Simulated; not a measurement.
The calculation used an electronic-structure code, DFT PBE, scalar-relativistic, plane waves, PAW. All cells share a 420 eV cutoff and Γ-centred k meshes spaced at most about 0.3 Å⁻¹ (about 0.25 or finer for metals, 2π included). Spin is collinear in cells that carry moments; the others ran without spin or lost their moments.

Temperature and zero-point effects are left out.

Two forms of AlCo were relaxed alike.

A. (no moments)

```cif
data_structure
_symmetry_space_group_name_H-M 'P6_3/mmc'
_symmetry_Int_Tables_number 194
_cell_length_a 2.6980
_cell_length_b 2.6980
_cell_length_c 7.7512
_cell_angle_alpha 90.000
_cell_angle_beta 90.000
_cell_angle_gamma 120.000
_cell_volume 48.86
loop_
_atom_site_label
_atom_site_type_symbol
_atom_site_symmetry_multiplicity
_atom_site_Wyckoff_symbol
_atom_site_fract_x
_atom_site_fract_y
_atom_site_fract_z
_atom_site_occupancy
Al1 Al 2 a 0.00000 0.00000 0.00000 1
Co1 Co 2 c 0.33333 0.66667 0.25000 1
```

B. (parallel moments up to 0.7 μB)

```cif
data_structure
_symmetry_space_group_name_H-M 'P-6m2'
_symmetry_Int_Tables_number 187
_cell_length_a 2.7356
_cell_length_b 2.7356
_cell_length_c 3.7962
_cell_angle_alpha 90.000
_cell_angle_beta 90.000
_cell_angle_gamma 120.000
_cell_volume 24.60
loop_
_atom_site_label
_atom_site_type_symbol
_atom_site_symmetry_multiplicity
_atom_site_Wyckoff_symbol
_atom_site_fract_x
_atom_site_fract_y
_atom_site_fract_z
_atom_site_occupancy
Al1 Al 1 e 0.66667 0.33333 0.00000 1
Co1 Co 1 b 0.00000 0.00000 0.50000 1
```

Question: Which form is favoured at zero pressure, and by what margin per atom?

Answer: B is lower, by 82 meV/atom. A has Al and Co ordered on dhcp sites, space group P6_3/mmc (No. 194), 12.2 Å³/atom and no gap on its mesh; B has Al and Co ordered on hcp sites, space group P-6m2 (No. 187), 12.3 Å³/atom and no gap. Counting all near atoms (those within 1.25 times the shortest distance at each site; a plus sign parts nearer from farther groups), A has Al 12, Co 12 and B has Al 6+6, Co 6+6. Their magnetic states differ too, which can make part of the margin. In A, Al has 6 Co at 2.49 Å and 6 Al at 2.70 Å; Co is surrounded by 6 Al at 2.49 Å and 6 Co at 2.70 Å. In B, Al has 6 Co at 2.47 Å and 6 Al at 2.74 Å; around Co lie 6 Al at 2.47 Å and 6 Co at 2.74 Å. Both come from invented guesses. The lowest form computed isn't among them: it has the caesium chloride type, space group Pm-3m (No. 221), 11.6 Å³/atom, is reached from a Materials Project cell and lies 265 meV/atom below the best shown.

A magnetic state wasn't ruled out in cells without spin, among them P6_3/mmc. The magnetic state reached may not be the lowest. Cells relaxed within their symmetry can be saddle points. Some structure types and database cells were kept out of the candidates from the start, so a known form may be missing.
